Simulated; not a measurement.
TaC:

```xyz
2
Lattice="0.0000 2.2230 2.2230 2.2230 0.0000 2.2230 2.2230 2.2230 0.0000" Properties=species:S:1:pos:R:3 pbc="T T T"
Ta    0.0000    0.0000    0.0000
C     2.2230    2.2230    2.2230
```

Program: an electronic-structure code. Alike in all runs: cell as given.

Order these runs on this cell by their pressure, lowest first.
A. level RPBE; potentials or basis all-electron LAPW, scalar-relativistic; spin off; k mesh 10 × 10 × 10; cutoff (eV) 330; smearing fermi-dirac 0.05 eV; basis error allowed 0.001 eV/atom; mesh quality not flagged
B. level PBEsol; potentials or basis all-electron LAPW, relativistic spinors; spin SOC, no magnetisation; k mesh 7 × 7 × 7; cutoff (eV) 330; smearing fermi-dirac 0.05 eV; basis error allowed 0.001 eV/atom; mesh quality coarse
C. level LDA; potentials or basis all-electron LAPW, scalar-relativistic; spin off; k mesh 10 × 10 × 10; cutoff (eV) 330; smearing fermi-dirac 0.05 eV; basis error allowed 0.001 eV/atom; mesh quality not flagged
D. level PBE; potentials or basis all-electron LAPW, scalar-relativistic; spin off; k mesh 6 × 6 × 6; cutoff (eV) 278; smearing fermi-dirac 0.04 eV; basis error allowed 0.004 eV/atom; mesh quality coarse

C (-7.8 GPa), B (-2.1 GPa), D (6.4 GPa), A (10.9 GPa).

Caveats: some runs use coarse meshes; the k mesh is thin for a metal, which can move the energy by tens of meV per atom (some runs).

Wall-clock times with 2 atoms in the input: PBE single point, 2.9 s; RPBE band structure, 13 s; LDA band structure, 23 s; PBEsol band structure with spin-orbit coupling, 73 s. They ran on one thread of Arm Neoverse N1 or Arm Neoverse V2. The times give a sense of scale, and aren't a controlled comparison. The hosts were shared, and the program was a development build.
